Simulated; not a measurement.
**Hf, hcp: geometry optimisation**

Theory: DFT, PBEsol, plane waves (420 eV) with PAW, scalar-relativistic. The PAW files were generated under PBE, with cores re-solved for the functional.

k-point mesh 11×11×6, Fermi-Dirac smearing 0.1 eV, no spin polarisation. Cell and atoms relax.

Starting structure:

```cif
data_structure
_symmetry_space_group_name_H-M 'P 1'
_symmetry_Int_Tables_number 1
_cell_length_a 3.1967
_cell_length_b 3.1967
_cell_length_c 5.0578
_cell_angle_alpha 90.000
_cell_angle_beta 90.000
_cell_angle_gamma 120.000
_cell_volume 44.76
loop_
_atom_site_label
_atom_site_type_symbol
_atom_site_fract_x
_atom_site_fract_y
_atom_site_fract_z
_atom_site_occupancy
Hf1 Hf 0.33333 0.66667 0.25000 1
Hf2 Hf 0.66667 0.33333 0.75000 1
```

**Question.** The pressure at the start is -3.7 GPa. By how much does the volume change?

**Answer.** From 22.38 to 21.62 Å³ per atom, -3.4 %. The final cell has a = 3.159 Å, c = 5.005 Å (c/a = 1.584).

**Question.** How much energy does the relaxation gain?

**Answer.** 8.9 meV per atom.

Path of the relaxation (the plane waves are chosen anew near the end, which can shift the energy a little):

| step | E − E(final) (meV/atom) | V (Å³/atom) | P (GPa) | max force (eV/Å) |
| --- | --- | --- | --- | --- |
| 0 | 8.85 | 22.380 | -3.66 | 0.000 |
| 1 | -0.17 | 21.665 | -0.22 | 0.000 |
| 2 | -0.21 | 21.622 | 0.01 | 0.000 |
| 3 | 0.00 | 21.622 | 0.01 | 0.000 |

The PBEsol relaxation behind this (2 atoms in its input) took 28 s on one thread (processor not recorded). The program was a development build.
